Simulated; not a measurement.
## Does AlGa3As4 in P3m1 form from AlAs and GaAs?

Plane-wave DFT with scalar-relativistic PAW potentials, cutoff 420 eV, Γ-centred meshes chosen by cell and gap, Gaussian smearing with energies taken to zero width. Every cell was relaxed (cell and atoms) in a run of its own, within the symmetry of its start. Functional: PBEsol.

The ternary relaxed to P3m1, 8 atoms in the computed cell, a = 3.992 Å, c = 13.154 Å; sites (symmetry × multiplicity) Al 3m. × 1, Ga 3m. × 1 + 3m. × 1 + 3m. × 1, As 3m. × 1 + 3m. × 1 + 3m. × 1 + 3m. × 1.

Total energies hold large constants for each element; a whole number of eV per atom of each element is taken off below, which cancels in a balanced reaction.

| compound | lowest structure computed | structures tried | V (Å³/atom) | gap on mesh (eV) | E (eV per formula unit, common shift removed) |
| --- | --- | --- | --- | --- | --- |
| AlGa3As4 | P3m1 | 1 | 22.69 | 0.59 | -2.9372 |
| AlAs | F-43m | 2 | 22.86 | 1.34 | -0.4421 |
| GaAs | F-43m | 2 | 22.64 | 0.43 | -0.8589 |

Task: Balance the reaction and work out its energy at 0 K.

Result: The balance is AlAs + 3 GaAs → AlGa3As4. ΔE = 0.082 eV per formula unit, 10.2 meV/atom, and the volume changes by 0.0 %. This form of the ternary lies above these binaries, so at 0 K it is at best metastable, by at least this much: a few tens of meV per atom are within reach of entropy at synthesis temperatures (k_BT is 86 meV at 1000 K), though mixing entropy favours a disordered solid solution, not this ordered cell. Against the elements it is bound by 0.34 eV/atom, 33 times the size of this reaction energy: the binaries together are bound more strongly still, and stability is decided by the small difference. A lower form of a binary that wasn't tried would raise the value, and a lower form of the ternary would lower it.

Timing: 6 timed runs behind this took 0.42 s to 2 min of wall time each (median 5.5 s), on 2 to 4 threads of various AMD EPYC and Intel Xeon processors (where recorded). Launch command of the longest: `dft run input.yaml --threads 2 --pin off --max-ram 5120MiB --backend cpu --events-out ev --progress --plain --runs-dir out`. Some hosts were shared, and the program was a development build.
